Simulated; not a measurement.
Crystal: NaFeAs.

```
CELL_PARAMETERS angstrom
3.87677 0.00000 0.00000
0.00000 3.87677 0.00000
0.00000 0.00000 7.32217
ATOMIC_POSITIONS crystal
As 0.00000 0.50000 0.78628
As 0.50000 0.00000 0.21372
Fe 0.50000 0.50000 0.00000
Fe 0.00000 0.00000 0.00000
Na 0.50000 0.00000 0.64282
Na 0.00000 0.50000 0.35718
```

The cell is a database's computed one.

Base run:

```yaml
Program: an electronic-structure code
Functional: revPBE
Potentials_or_basis: built-in PAW
Cutoff: "420 eV (not typed: the program's choice for these potentials)"
k_mesh: 7 × 7 × 4
Occupations: fermi-dirac, width 0.05 eV
Spin: collinear spin, ferromagnetic start
Starting_moments: "[0.0, 0.0, 3.0, 3.0, 0.0, 0.0] μB"
```

Its results: band gap on the k mesh none (metal or under the smearing width); pressure 0.2 GPa; net moment 4.74 μB per cell; site moments As -0.06; Fe +2.37; Na +0.01 μB; largest force 0.305 eV/Å.

Problem. The run is repeated on the same cell with these changes: functional from revPBE to RPBE. What comes out?

Solution. Band gap on the k mesh none (metal or under the smearing width); pressure 0.8 GPa; net moment 4.79 μB per cell; site moments As -0.06; Fe +2.40; Na +0.01 μB; largest force 0.232 eV/Å.

Caveats: only a ferromagnetic start was run, and an antiferromagnetic order may lie lower in energy; the PAW data sets come from PBE, with cores solved anew for the run's functional, which leaves a small shift of forces and pressure.

Wall time of the runs with 6 atoms in the input: revPBE band structure, 16 s; RPBE band structure, 16 s. They ran on 2 threads of AMD EPYC 9R45 (Zen 5). Launch command: `dft run input.yaml --threads 2 --pin off --max-ram 5632MiB --backend cpu --events-out ev --progress --plain --runs-dir out`. This isn't a like-for-like benchmark. The hosts were shared with other jobs. The program was a development build.
